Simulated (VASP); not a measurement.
# TaS₂: restarted molecular dynamics, 2 variants

TaS₂, P-3m1 (no. 164), 12 atoms in the cell. PBE, molecular dynamics; PAW potentials Ta, S (PBE set).

| Restart from | Temperature at the end (K) | The same without a restart (K) | Potential energy at the end (eV/atom) | The same without a restart (eV/atom) | Electronic steps in the first step after the restart | Time (s) |
|---|---|---|---|---|---|---|
| CONTCAR with velocities, WAVECAR read | 478.0 | 478.0 | -7.62386 | -7.62386 | 5 | 186 |
| CONTCAR with velocities, no WAVECAR | 478.0 | 478.0 | -7.62386 | -7.62386 | 18 | 192 |

Limits: 120 fs of 12 atoms are too short for converged averages.

## Input of the first row

INCAR.step1:
```
GGA = PE
PREC = Normal
ENCUT = 260
EDIFF = 1E-6
NELMIN = 4
NELM = 60
ALGO = Fast
LREAL = Auto
LASPH = T
ISMEAR = -1
SIGMA = 0.05
ISYM = 0
LWAVE = T
LCHARG = F
IBRION = 0
NSW = 30
POTIM = 2.0
TEBEG = 600
ISIF = 2
RANDOM_SEED = 957271 0 0
MDALGO = 2
SMASS = 0
KPAR = 2
```

INCAR.step2, as INCAR.step1 but for:
```
- LWAVE = T
+ LWAVE = F
```

KPOINTS:
```
k-points
0
Monkhorst-Pack
  2 2 2
```

POSCAR.step1:
```
TaS2
1.0
    6.7000000000      0.0000000000      0.0000000000
    0.0000000000      5.8023702054      0.0000000000
    0.0000000000      0.0000000000      5.8600000000
Ta S
4 8
Direct
    0.0000000000      0.0000000000      0.0000000000
    0.5000000000      0.0000000000      0.0000000000
    0.2500000000      0.5000000000      0.0000000000
    0.7500000000      0.5000000000      0.0000000000
    0.2500000000      0.1666666666      0.7500000000
    0.7500000000      0.1666666666      0.7500000000
    0.0000000001      0.6666666666      0.7500000000
    0.5000000000      0.6666666666      0.7500000000
    0.0000000000      0.3333333333      0.2500000000
    0.5000000000      0.3333333333      0.2500000000
    0.2499999999      0.8333333333      0.2500000000
    0.7499999999      0.8333333333      0.2500000000
```

Commands (each step's output is kept before the next begins):
```
cat potpaw_PBE.64/Ta/POTCAR potpaw_PBE.64/S/POTCAR > POTCAR
cp INCAR.step1 INCAR
cp POSCAR.step1 POSCAR
mpirun -np 2 vasp_std > vasp.out
cp CONTCAR POSCAR
cp INCAR.step2 INCAR
mpirun -np 2 vasp_std > vasp.out
```

Changes of the last row against the first:
```
(step 1)
- LWAVE = True
+ LWAVE = False
```

VASP 6.6.1 took 186 s on 2 cores (Intel Xeon Platinum 8488C (Sapphire Rapids)), a shared host.
